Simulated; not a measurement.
# Rb3Mg under changes of volume

One of the cells (68.043 Å³/atom); the others are scaled copies at fixed shape and fractional positions:

```
Rb Mg
1.0
    -2.51759    7.28253    3.71123
     2.51759   -7.28253    3.71123
     2.51759    7.28253   -3.71123
Rb Mg
3 1
Direct
  0.65778 0.94915 0.70863
  0.90962 0.40962 0.50000
  0.24052 0.94915 0.29137
  0.35876 0.35876 0.00000
```

The cell comes from a database or a generator and needn't be the stable form of this composition.

| Item | Value |
| --- | --- |
| Program | unnamed code |
| Functional | PBE |
| Potentials or basis | built-in PAW |
| Cutoff | 420 eV (not typed: the program's choice for these potentials) |
| k mesh | 7 × 7 × 7 |
| Occupations | fermi-dirac, width 0.05 eV |
| Spin | no spin polarisation |

| volume (Å³/atom) | energy over the lowest point (meV/atom) | pressure (GPa) | largest force (eV/Å) |
| --- | --- | --- | --- |
| 63.961 | 4.08 | 0.3 | 0.038 |
| 65.322 | 1.87 | 0.2 | 0.030 |
| 66.683 | 0.54 | 0.1 | 0.028 |
| 68.043 | 0.00 | 0.0 | 0.025 |
| 69.404 | 0.17 | -0.1 | 0.023 |
| 70.765 | ? | ? | ? |
| 72.126 | 2.39 | -0.2 | 0.023 |

What does the run at 70.765 Å³/atom give?

Energy over the lowest point 0.99 meV/atom; pressure -0.1 GPa; largest force 0.021 eV/Å.

Worked out: A Birch-Murnaghan fit of order 3 (a polynomial in V^(-2/3)) to the other rows has its minimum at 68.38 Å³/atom with B0 = V·E''(V) = 4.1 GPa and B' = 4.1 at fixed shape and positions, which overstates the stiffness. It gives 0.99 meV/atom at 70.765 Å³/atom, against the run's 0.99, and -dE/dV = -0.1 GPa, against -0.1.

Energies are extrapolated to zero smearing.

Run times: 7 timed runs behind this (PBE single point; inputs of 4 atoms) needed 29 to 44 s of wall time each (median 33 s), on 2 threads of Intel Xeon at 2.5 GHz (Skylake/Cascade Lake). Launch command: `dft run input.yaml --threads 2 --pin off --max-ram 5120MiB --backend cpu --events-out ev --progress --plain --runs-dir out`. The hosts were shared with other jobs. The program was a development build.
